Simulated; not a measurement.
CsAu:

```xyz
2
Lattice="4.2580 0.0000 0.0000 0.0000 4.2580 0.0000 0.0000 0.0000 4.2580" Properties=species:S:1:pos:R:3 pbc="T T T"
Au    0.0000    0.0000    0.0000
Cs    2.1290    2.1290    2.1290
```

- Program: an electronic-structure code
- Task: single point
- Functional: PBEsol
- Potentials or basis: all-electron LAPW, scalar-relativistic
- Cutoff: 123 eV (chosen from the basis error)
- Basis error allowed: 0.001 eV/atom
- k mesh: 6 × 6 × 6
- Occupations: fermi-dirac, width 0.05 eV
- Spin: no spin polarisation

On this cell: pressure -0.8 GPa; largest force zero by symmetry; band gap on the k mesh 0.89 eV, indirect (least direct gap 1.53 eV).

The same run follows on a disturbed copy (atoms moved at random, drawn with an rms of 0.05 Å):

```
Au Cs
1.0
     4.25800    0.00000    0.00000
     0.00000    4.25800    0.00000
     0.00000    0.00000    4.25800
Au Cs
1 1
Direct
  0.99058 0.99502 0.00343
  0.50169 0.50580 0.48972
```

Question: What does the disturbed cell give?

Answer: The energy moves by +1.4 meV/atom; pressure -0.8 GPa; largest force 0.066 eV/Å; band gap on the k mesh 0.91 eV, indirect (least direct gap 1.54 eV).

Forces in eV/Å, atoms in the order of the input:
```
Au   0.035  0.034 -0.043
Cs  -0.035 -0.034  0.043
```

Caveats: spin-orbit coupling is left out, which moves the levels of the heavy elements.

A k mesh can miss the band edges.

Timing: of two timed runs behind this (PBEsol single point; inputs of 2 atoms), the shorter took 3.9 s of wall time and the longer 25 s, on one thread of Intel Xeon 6975P-C (Granite Rapids). Launch command: `dft run input.yaml --threads 1 --pin off --max-ram 3072MiB --backend cpu --events-out ev --progress --plain --runs-dir out`. The hosts were shared, and the program was a development build.
